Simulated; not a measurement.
TaSeS:

```
Ta Se S
1.0
     3.43333    0.00000    0.00000
    -1.71666    2.97335    0.00000
     0.00000    0.00000    6.39995
Ta Se S
1 1 1
Direct
  0.00000 0.00000 0.01060
  0.66667 0.33333 0.74391
  0.33333 0.66667 0.24549
```

The cell comes from a database or a generator and needn't be the stable form of this composition.

Below is the output of the program for this cell. Logs are shortened: lines on timing, memory, paths and dates and some standing lists are left out, and cuts for length are marked.

```text
Warning: RAYON_NUM_THREADS=2 ignored (pool sized by the plan → 2); use --threads N
Engine: dft, aarch64-unknown-linux-gnu
Pseudopotentials: kind: paw
Pseudopotential: Ta, paw, valence charge 13, recommended cutoff 420 eV (normal), Ta.paw
Pseudopotential: Se, paw, valence charge 16, recommended cutoff 420 eV (normal), Se.paw
Pseudopotential: S, paw, valence charge 6, recommended cutoff 420 eV (normal), S.paw
Functional definition: SPW92
  exchange = slater_x
  correlation = pw_c
Crystal: 3 atoms, lattice volume = 65.334 Å³
Basis set: ecut = 420 eV, 1305 PW (Γ)
Bands: 22, of which v1, the nominal top of the filled ones, is band 18 counted from 1 (17 counted from 0)
Symmetry: 6 space group operations
Space group: P3m1 (ITA 156), of the structure as read, at distance tolerance 4.0e-5 Å
k-points: 43 of 324 (time reversal used)
Non-local potential: Ta, projectors of the file, l = 0: 3, l = 1: 2, l = 2: 2, l = 3: 1
Non-local potential: Se, projectors of the file, l = 0: 2, l = 1: 2, l = 2: 3, l = 3: 1
Non-local potential: S, projectors of the file, l = 0: 2, l = 1: 2, l = 2: 2
PAW form: soft (Blöchl's): semilocal exchange-correlation on the pseudo side does not see the compensation charge
PAW frozen core: Ta, regenerated for the run's functional, and the local potential with it (the file was generated under x = pbe(κ = 0.804, μ = 0.2195149727645171), c = pbe(β = 0.06672455060314922))
PAW frozen core: Se, regenerated for the run's functional, and the local potential with it (the file was generated under x = pbe(κ = 0.804, μ = 0.2195149727645171), c = pbe(β = 0.06672455060314922))
PAW frozen core: S, regenerated for the run's functional, and the local potential with it (the file was generated under x = pbe(κ = 0.804, μ = 0.2195149727645171), c = pbe(β = 0.06672455060314922))
PAW one-centre angular grid: Ta, 590 points (default); XC on 64 Gauss nodes
PAW one-centre angular grid: Se, 590 points (default); XC on 64 Gauss nodes
PAW one-centre angular grid: S, 110 points (default); XC on 64 Gauss nodes
Initial density: superposition of atomic densities (neutral atoms: chi_scale 0, normalization atom), corrected by the library's trained network
[... 88 lines left out ...]
SCF converged after 7 iterations
Free energy (F): -15938.290550 eV
Harris-Foulkes:  -15938.290550 eV  (|F-HF|=0.00e0)
Internal energy: -15938.278472 eV  (E = F + TS)
E sigma→0 (E₀):  -15938.284511 eV
Entropy (-TS):   -0.012078 eV (-4.026 meV/atom)
Fermi energy:    12.072185 eV
--- Per-component energies (eV) ---
  E_band       = -505.918323
  E_kinetic    = 595.776323
  E_local      = -3567.357892  (includes V_loc(G=0)·N_el)
  E_nonlocal   = -539.331527
  E_hartree    = 1654.046026
  E_xc         = -418.574269
  E_vxc        = -392.726868  (∫ρ·V_xc dr)
  E_paw        = -10544.819382  (= ΣΔE_a)
  E_vpaw       = 89.630153  (= ΣTr[D̂ρ^β])
  E_aug_tail   = -0.000455  (compensation charges beyond the density's cutoff)
  E_ewald      = -3120.646758
  E_core_change = 2.629463  (= ΣΔE_core)
  E_smearing   = -0.012078  (= −TS)
  E_closure    = -0.000000  (closes the sum)
  Σ components = -15938.290550   (vs F -15938.290550, Δ=0.00e0)
--- Forces (eV/Å), atoms counted from 1 ---
  atom   1  Ta    -0.00000000     0.00000000    -0.00177923
  atom   2  Se     0.00000000     0.00000000     0.00095448
  atom   3  S      0.00000000     0.00000000     0.00082352
  max |Σ_I F_I| component: 1.23e-6 eV/Å
--- Stress (GPa, compression-positive) ---
       -0.005982       0.000000      -0.000000
        0.000000      -0.005982       0.000000
       -0.000000       0.000000      -0.026021
  P = ⅓ Tr σ = -0.0127 GPa (-0.127 kbar)
--- Band table (eV; the first three rows and the last of 43) ---
  k-point 0: bands = ["-56.4744", "-35.9146", "-35.9146", "-35.9051", "-35.9051", "-35.9009", "-22.9742", "-22.9279", "-22.9279", "-3.1209", "-1.1285", "4.8678", "8.5293", "8.5293", "11.0765", "11.9278", "12.0557", "12.0557", "12.3136", "12.3136", "15.8907", "15.8907"]
  k-point 1: bands = ["-56.4744", "-35.9146", "-35.9146", "-35.9051", "-35.9051", "-35.9009", "-22.9743", "-22.9279", "-22.9279", "-2.9436", "-1.4651", "5.5090", "8.5545", "8.5545", "9.5453", "11.9279", "11.9279", "12.2873", "12.2873", "12.7709", "16.1877", "16.1877"]
  k-point 2: bands = ["-56.4744", "-35.9146", "-35.9146", "-35.9051", "-35.9051", "-35.9009", "-22.9744", "-22.9279", "-22.9279", "-2.6542", "-1.8977", "6.5440", "8.1299", "8.5806", "8.5806", "11.8060", "11.8060", "12.2647", "12.2647", "13.0846", "16.5001", "16.5001"]
  k-point 42: bands = ["-56.4595", "-35.9139", "-35.9136", "-35.9050", "-35.9047", "-35.8990", "-23.1362", "-23.1322", "-22.9049", "-0.8379", "-0.7713", "6.6079", "6.6933", "6.8398", "8.0450", "8.6818", "8.6836", "13.1220", "13.1974", "13.6668", "17.2209", "17.5165"]
--- Relaxed structure (6 steps of the walk, 6 accepted, 1 SCFs on fresh bases) ---
  F+E_penalty+E_count = -15938.29054974 eV   max|allowed force component| = 1.779e-3 eV/Å   (the final SCF, on the basis selected at the relaxed cell)
  cell:  # Å, volume = 57.4126 Å³
    - [3.3451965506404964, 2.8126621900381675e-11, 2.189014172437194e-33]
    - [-1.6725982753446063, 2.897025193492684, 1.938679925844305e-33]
    - [4.080467172977903e-33, 6.528747476764644e-33, 5.924248742620986]
  atoms:
    - { symbol: Ta, position: [1.278446989214487e-33, 6.621248778005825e-34, 0.010671433834461175] }
    - { symbol: Se, position: [0.6666666666666667, 0.3333333333333333, 0.7253068221197411] }
    - { symbol: S, position: [0.33333333333333337, 0.6666666666666666, 0.26402174404579803] }
```

Task: What input gives this log?

Result: Relaxation of cell and atoms with LDA, no spin polarisation. The files as run (others can give the same):

input.yaml
```yaml
crystal:
  lattice:
    - [3.4333277683, 0.0, 0.0]
    - [-1.7166638842, 2.9733490669, 0.0]
    - [0.0, 0.0, 6.39995]
  atoms:
    - { symbol: Ta, position: [0.0, 0.0, 0.010597] }
    - { symbol: Se, position: [0.6666666667, 0.3333333333, 0.743908] }
    - { symbol: S, position: [0.3333333333, 0.6666666667, 0.245495] }
hamiltonian:
  xc: lda
  pseudopotentials: { kind: paw }
kpoints:
  mp_grid: { grid: [9, 9, 4] }
scf:
  occupations: { method: fermi_dirac, width: 0.05 }
output:
  forces: true
  stress: true
  eigenvalues: true
relax:
  f_tol: 0.01
  max_steps: 40
  cell: { stress_tol: 0.05 }
```

Potentials or basis: built-in PAW.
Launch:
```bash
$ dft run input.yaml --threads 2 --pin off --max-ram 5632MiB --backend cpu --events-out ev --progress --plain --runs-dir out
```

Caveat: the plane-wave basis is chosen anew once the cell has moved, so the energies of steps on either side of that aren't comparable; the PAW data sets come from PBE, with cores solved anew for the run's functional, which leaves a small shift of forces and pressure.

Time and hardware: the LDA cell relaxation behind this (3 atoms in its input) took 26 s of wall time on 2 threads of Arm Neoverse V2, with a peak memory of 0.4 GiB. The host was shared with other jobs. The program was a development build.
